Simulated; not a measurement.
# Li₃ClO: moving Cl off its site

Li₃ClO, Pm-3m, a = 3.908 Å (as given, not relaxed at this level: -0.9 GPa). The structure is a Materials Project entry; whether it is the stable form wasn't checked. The program: PBE, PAW, 420 eV, Γ-centred 6×6×6 mesh on 5 atoms, Gaussian smearing 0.05 eV; no spin polarisation.

```xyz
5
Lattice="3.9083 0.0000 0.0000 0.0000 3.9083 0.0000 0.0000 0.0000 3.9083" Properties=species:S:1:pos:R:3 pbc="T T T"
Li    0.0000    1.9542    1.9542
Li    1.9542    0.0000    1.9542
Li    1.9542    1.9542    0.0000
Cl    0.0000    0.0000    0.0000
O     1.9542    1.9542    1.9542
```

Atom 4 (Cl) moves by x along the unit vector (0.000, 1.000, 0.000), with its periodic images; all else is held. y is the free energy of the cell over the start, F the force along the path summed over the moved atoms. Symmetry makes y even in x.

| x (Å) | y (meV) | F (eV/Å) |
| --- | --- | --- |
| -0.5000 | 238.1 | 1.02 |
| -0.2500 | 56.3 | 0.46 |
| 0.0000 | 0.0 | 0.00 |
| 0.1250 | 13.9 | -0.22 |
| 0.3750 | ? | ? |
| 0.4375 | 179.4 | -0.86 |

Task: Fit y = c2 x² + c4 x⁴ to the energies of the other rows, give the force constant, and predict energy and force of the missing row.

Result: Least squares on the rows shown. y = 885.32 x² + 269.04 x⁴. The force constant is 2 c2 = 1.77 eV/Å² (for all images moving together, not for a lone atom). The force −dy/dx at the missing row is -0.72 eV/Å (computed -0.72). At x = 0.3750 the fit asked for gives 129.8 meV. The run gave 129.9 meV, so the fit is 0.1 meV too low, within twice the rms miss on the fitted rows (0.06 meV).

Run times: 6 of the runs behind this (PBE single point; inputs of 5 atoms) took 1.6 to 4.5 s of wall time each (median 4.4 s), on one thread (processor not recorded). Launch command: `dft run input.yaml --threads 1 --pin off --max-ram 1228MiB --backend cpu --events-out ev --progress --plain --runs-dir out`. The program was a development build.
